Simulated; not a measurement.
# A plane-wave run on K2Hg3Ge2S8

input.yaml

```yaml
crystal:
  lattice:
    - [4.791267, 4.175055, 0.0]
    - [4.791267, -4.175055, 0.0]
    - [0.780251, 0.0, -9.619856]
  atoms:
    - { symbol: Hg, position: [0.63938, 0.36062, 0.5] }
    - { symbol: Hg, position: [0.15704, 0.84296, 0.5] }
    - { symbol: Hg, position: [0.47977, 0.52023, 0.0] }
    - { symbol: Ge, position: [0.10308, 0.42846, 0.27003] }
    - { symbol: Ge, position: [0.57154, 0.89692, 0.72997] }
    - { symbol: S, position: [0.226, 0.2706, 0.4598] }
    - { symbol: S, position: [0.7294, 0.774, 0.5402] }
    - { symbol: S, position: [0.248, 0.2766, 0.0777] }
    - { symbol: S, position: [0.7234, 0.752, 0.9223] }
    - { symbol: S, position: [0.7606, 0.3964, 0.2591] }
    - { symbol: S, position: [0.6036, 0.2394, 0.7409] }
    - { symbol: S, position: [0.1622, 0.7646, 0.2555] }
    - { symbol: S, position: [0.2354, 0.8378, 0.7445] }
    - { symbol: K, position: [0.6326, 0.936, 0.2286] }
    - { symbol: K, position: [0.064, 0.3674, 0.7714] }
  symmetry: { tolerance: 0.0003 }
kpoints:
  mp_grid: { grid: [4, 4, 3], shift: [0, 0, 0] }
magnetization:
  spin_polarized: false
scf:
  occupations: { method: fermi_dirac, width: 0.065 }
  lower_state_search: "off"
  max_iter: 200
hamiltonian:
  pseudopotentials: { kind: paw }
  xc: r2scan
basis:
  ecutwfc: 500
  fft_grid_basis: typed
output:
  forces: true
  stress: true
  eigenvalues: true
  bader: true
  populations: true
  elf: true
  write_potential: true
  volumetric_format: npy
  dos:
    e_range: [-12, 8]
    de: 0.05
    projected: { site_lists: { Ge: [Ge], Hg: [Hg], K: [K], S: [S] } }
checkpoint:
  read: saved_state
```

The saved state is an earlier solution for the same cell, perhaps on another mesh. 

Excerpt of what it printed:

```
Pseudopotentials: kind: paw
Pseudopotential: Hg, paw, valence charge 20, recommended cutoff 500 eV (meta_gga), Hg.paw
Pseudopotential: Ge, paw, valence charge 14, recommended cutoff 500 eV (meta_gga), Ge.paw
Pseudopotential: S, paw, valence charge 6, recommended cutoff 500 eV (meta_gga), S.paw
Pseudopotential: K, paw, valence charge 9, recommended cutoff 500 eV (meta_gga), K.paw
Functional definition: r2SCAN
  exchange = r2scan_x(k0 = k0, k1 = k1, a1 = a1)
  correlation = r2scan_c
Crystal: 15 atoms, lattice volume = 384.867 Å³
Basis set: ecut = 500 eV, 9803 PW (Γ), exchange–correlation on 192×192×288 points (64 copies of the dense FFT grid, shifted against one another)
Bands: 93, of which v1, the nominal top of the filled ones, is band 77 counted from 1 (76 counted from 0)
Symmetry: 2 space group operations
Space group: C2 (ITA 5), of the structure as read, at distance tolerance 2.2e-3 Å
k-points: 17 of 48 (time reversal used)
Initial density: read from a saved state, or passed on in memory by an earlier SCF of this step, an earlier step, the calling program or the single point that the run made first
Functional: x = r2scan, c = r2scan; τ floored in thin density (d = 2e-4 eV/Å³)
SCF iter   1: F=-60430.5766 eV  Δρ=6.95e-4  dr2=1.59e-3  dr2_τ=3.63e-4
SCF iter   2: F=-60430.5776 eV  Δρ=3.56e-4  dr2=2.81e-4  dr2_τ=1.16e-4
SCF iter   3: F=-60430.5777 eV  Δρ=9.04e-5  dr2=3.01e-5  dr2_τ=4.80e-6
SCF iter   4: F=-60430.5781 eV  Δρ=2.10e-5  dr2=2.82e-6  dr2_τ=1.56e-7
SCF iter   5: F=-60430.5781 eV  Δρ=9.31e-6  dr2=4.08e-7  dr2_τ=2.00e-8
SCF iter   6: F=-60430.5781 eV  Δρ=3.85e-6  dr2=9.50e-8  dr2_τ=5.57e-9
Free energy (F): -60430.5781 eV
Harris-Foulkes:  -60430.5781 eV  (|F-HF|=7.63e-8)
Internal energy: -60430.5781 eV  (E = F + TS)
E sigma→0 (E₀):  -60430.5781 eV
Entropy (-TS):    0.0000 eV (-0.000 meV/atom)
Fermi energy:    6.4973 eV
--- Forces (eV/Å), atoms counted from 1 ---
  atom   1  Hg     0.0000     0.0363     0.0000
  atom   2  Hg     0.0000     0.0457     0.0000
  atom   3  Hg     0.0000    -0.0062     0.0000
  atom   4  Ge    -0.0044     0.0260    -0.1132
  atom   5  Ge     0.0044     0.0260     0.1132
  atom   6  S     -0.0405     0.0331    -0.0335
  atom   7  S      0.0405     0.0331     0.0335
  atom   8  S     -0.1897     0.0659     0.0725
  atom   9  S      0.1897     0.0659    -0.0725
  atom  10  S     -0.0527    -0.0518     0.1838
  atom  11  S      0.0527    -0.0518    -0.1838
  atom  12  S      0.1109    -0.1105     0.1521
  atom  13  S     -0.1109    -0.1105    -0.1521
  atom  14  K     -0.0290    -0.0006    -0.0080
  atom  15  K      0.0290    -0.0006     0.0080
--- Stress (GPa, compression-positive) ---
        1.6613       0.0000       0.1737
        0.0000       1.0252       0.0000
        0.1737       0.0000       1.6899
  P = ⅓ Tr σ = 1.4588 GPa (14.588 kbar)
--- Löwdin populations: 15 sites ---
  site symbol       q [e]
     0     Hg     18.8843
     1     Hg     18.8906
     2     Hg     18.9368
     3     Ge     13.3794
     4     Ge     13.3794
     5      S      6.7065
     6      S      6.7065
     7      S      6.5433
     8      S      6.5433
     9      S      6.6211
    10      S      6.6211
    11      S      6.5864
    12      S      6.5864
    13      K      8.3134
    14      K      8.3134
  spilling = 0.0064 (of n_electrons = 154.0000)
--- Bader charges: 15 sites ---
  site symbol  charge [e]  shift [e]
     0     Hg      0.5934     0.0047
     1     Hg      0.5862     0.0045
     2     Hg      0.5601     0.0059
     3     Ge      1.4524     0.0081
     4     Ge      1.4524     0.0081
     5      S     -0.8814     0.0024
     6      S     -0.8814     0.0024
     7      S     -0.7234     0.0012
     8      S     -0.7234     0.0012
     9      S     -0.7873     0.0005
    10      S     -0.7873     0.0005
    11      S     -0.7721     0.0003
    12      S     -0.7721     0.0003
    13      K      0.8419     0.0000
    14      K      0.8419     0.0000
```

Origin: a database entry at a rescaled volume.

Run time: the run behind this (15 atoms in its input) needed 4.9 min on one thread (processor not recorded). The program was a development build.
